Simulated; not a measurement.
Crystal: YSi.

```
Y Si
1.0
     2.14330   -5.28377    0.00000
     2.14330    5.28377    0.00000
     0.00000    0.00000    3.83365
Y Si
2 2
Cartesian
  2.1433 -3.7977 0.9584
  2.1433 3.7977 2.8752
  2.1433 -0.7981 0.9584
  2.1433 0.7981 2.8752
```

The cell is a database's computed one.

| Property | Result |
| --- | --- |
| Program | unnamed code |
| Task | relaxation of cell and atoms |
| Functional | BLYP |
| Dispersion | D3(BJ) |
| Potentials or basis | built-in PAW |
| Cutoff | 420 eV (not typed: the program's choice for these potentials) |
| k mesh | 7 × 7 × 7 |
| Occupations | fermi-dirac, width 0.05 eV |
| Spin | no spin polarisation |

At the start: volume 21.71 Å³/atom.

How do energy, volume and symmetry change on relaxing?

It ends after 6 steps and the volume is 20.82 Å³/atom (-4.1 %); space group Cmcm (No. 63, to 0.05 Å).

The path:
```tsv
step	energy change (eV)	largest force (eV/Å)	volume (Å³)
1	0.0000	0.2290	86.83
2	-0.0464	0.0939	83.63
3	-0.0466	0.0848	83.17
4	-0.0478	0.0116	83.29
5	-0.0478	0.0012	83.30
6	-0.0475	0.0012	83.30
```

Final structure:
```
CELL_PARAMETERS angstrom
2.11776 -5.18950 0.00000
2.11776 5.18950 0.00000
0.00000 0.00000 3.78960
ATOMIC_POSITIONS crystal
Y 0.85914 0.14086 0.25000
Y 0.14086 0.85914 0.75000
Si 0.57755 0.42245 0.25000
Si 0.42245 0.57755 0.75000
```

Caveat: the plane-wave basis is chosen anew once the cell has moved, so the energies of steps on either side of that aren't comparable; pairwise dispersion overbinds metals, which lowers pressure and volume; the PAW data sets come from PBE, with cores solved anew for the run's functional, which leaves a small shift of forces and pressure.

The BLYP+D3(BJ) cell relaxation behind this (4 atoms in its input) took 15 s of wall time on 2 threads of Intel Xeon Platinum 8488C (Sapphire Rapids), with a peak memory of 0.5 GiB. Command: `dft run input.yaml --threads 2 --pin off --max-ram 5632MiB --backend cpu --events-out ev --progress --plain --runs-dir out`. The host was shared, so the time is rough. The program was a development build.
